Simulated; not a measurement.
The system is TiSi.

```xyz
2
Lattice="3.7989 0.0000 0.0000 0.0000 1.8067 2.1395 0.0000 -1.8067 2.1395" Properties=species:S:1:pos:R:3 pbc="T T T"
Ti    0.0000    0.0000    0.1919
Si    1.8995    0.0000    2.3819
```

The cell comes from a database or a generator and needn't be the stable form of this composition.

Program: an electronic-structure code. Alike in all runs: task single point; potentials or basis all-electron LAPW, scalar-relativistic; no spin polarisation; cell as given; k mesh 7 × 10 × 10; cutoff (eV) 237; smearing fermi-dirac 0.05 eV; basis error allowed 0.001 eV/atom.

Q: Order these runs on this cell by their pressure, lowest first.
A. level PBEsol+U; U Ti d U = 2 eV
B. level PBEsol+U; U Ti d U = 8 eV
C. level PBEsol
D. level PBEsol+U; U Ti d U = 6 eV
E. level PBEsol+U; U Ti d U = 4 eV

A: C (-4.5 GPa), A (-1.8 GPa), E (2.3 GPa), D (8.1 GPa), B (18.0 GPa).

Caveats: U is the effective U less J, on atomic orbitals that reach past the spheres (some runs); U without spin polarisation on a metal has little footing (some runs); the U is typed as a test and isn't derived for this compound (some runs).

Wall-clock times with 2 atoms in the input: PBEsol single point, 29 s; PBEsol+U single point (4 runs), 35 to 46 s each. They ran on one thread of Arm Neoverse V1. This isn't a like-for-like benchmark. The hosts were shared, so the times are rough. The program was a development build.
